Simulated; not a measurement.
## Relaxation of TiO2

The calculation used DFT PBE+U, scalar-relativistic, plane waves, PAW. (420 eV cutoff, 6×6×10 k-mesh, Gaussian smearing of 0.02 eV, no spin polarisation, U_eff Ti 4.0 eV on d shells)

What was changed: biaxial strain in the a-b plane, c and atoms relaxed: +4.5 %.

Command:

```bash
dft run input.yaml --threads 1 --pin off --max-ram 2560MiB --backend cpu --events-out ev --progress --plain --runs-dir out
```

Input:

```yaml
crystal:
  lattice:
    - [4.8491657601, 0.0, 0.0]
    - [0.0, 4.8491657601, 0.0]
    - [0.0, 0.0, 2.9249476572]
  atoms:
    - { symbol: Ti, position: [0.5, 0.5, 0.0] }
    - { symbol: Ti, position: [0.0, 0.0, 0.5] }
    - { symbol: O, position: [0.6921752095, 0.6921752095, 0.5] }
    - { symbol: O, position: [0.8078247905, 0.1921752095, 0.0] }
    - { symbol: O, position: [0.1921752095, 0.8078247905, 0.0] }
    - { symbol: O, position: [0.3078247905, 0.3078247905, 0.5] }
basis:
  ecutwfc: 420
kpoints:
  mp_grid: { grid: [6, 6, 10] }
hamiltonian:
  xc: pbe
  hubbard: { sites: [{ species: Ti, l: d, u_eff: 4.0 }] }
scf:
  occupations: { method: gaussian, width: 0.02 }
output:
  forces: true
  stress: true
  eigenvalues: true
relax:
  adjacent_minimum: "off"
  f_tol: 0.008
  max_steps: 40
  cell: { stress_tol: 0.015, fix: [a, b, gamma] }
```

F is the free energy. Steps run on the plane waves of an earlier cell, but the last one, and at times one on the way, on a freshly chosen basis, so a repeated geometry can differ a little in energy. The held parts of the cell keep their stress, so P needn't end at zero.

Steps:

| step | F − F(1) (eV) | largest force component (eV/Å) | V (Å³/atom) | P (GPa) |
| --- | --- | --- | --- | --- |
| 1 | 0.0000 | 0.118 | 11.463 | -7.99 |
| 2 | -0.0025 | 0.039 | 11.529 | -8.75 |
| 3 | -0.0032 | 0.026 | 11.518 | -8.46 |
| 4 | -0.0037 | 0.000 | 11.508 | -8.11 |
| 5 | -0.0037 | 0.000 | 11.508 | -8.12 |
| 6 | -0.0049 | 0.000 | 11.508 | -8.09 |
| 7 | -0.0049 | 0.000 | 11.509 | -8.11 |
| 8 | -0.0049 | 0.000 | 11.509 | -8.11 |

Relaxed structure:

```yaml
crystal:
  lattice:
    - [4.84917, 0.00000, 0.00000]
    - [0.00000, 4.84917, 0.00000]
    - [0.00000, 0.00000, 2.93673]
  atoms:
    - { symbol: Ti, position: [0.50000, 0.50000, 0.00000] }
    - { symbol: Ti, position: [0.00000, 0.00000, 0.50000] }
    - { symbol: O, position: [0.69052, 0.69052, 0.50000] }
    - { symbol: O, position: [0.80948, 0.19052, 0.00000] }
    - { symbol: O, position: [0.19052, 0.80948, 0.00000] }
    - { symbol: O, position: [0.30948, 0.30948, 0.50000] }
```

Symmetry: P4_2/mnm, No. 136, tetragonal system. Conventional cell: a = 4.849 Å, b = 4.849 Å, c = 2.937 Å, α = 90.00°, β = 90.00°, γ = 90.00°. Ti (site symmetry mmm) has 6 O at 1.97 to 2.12 Å as nearest neighbours. O (site symmetry m2m) has 3 Ti at 1.97 to 2.12 Å as nearest neighbours.

The run converged. The run took 63 s on 1 thread of Arm Neoverse V2 (shared host), peak memory 0.48 GiB.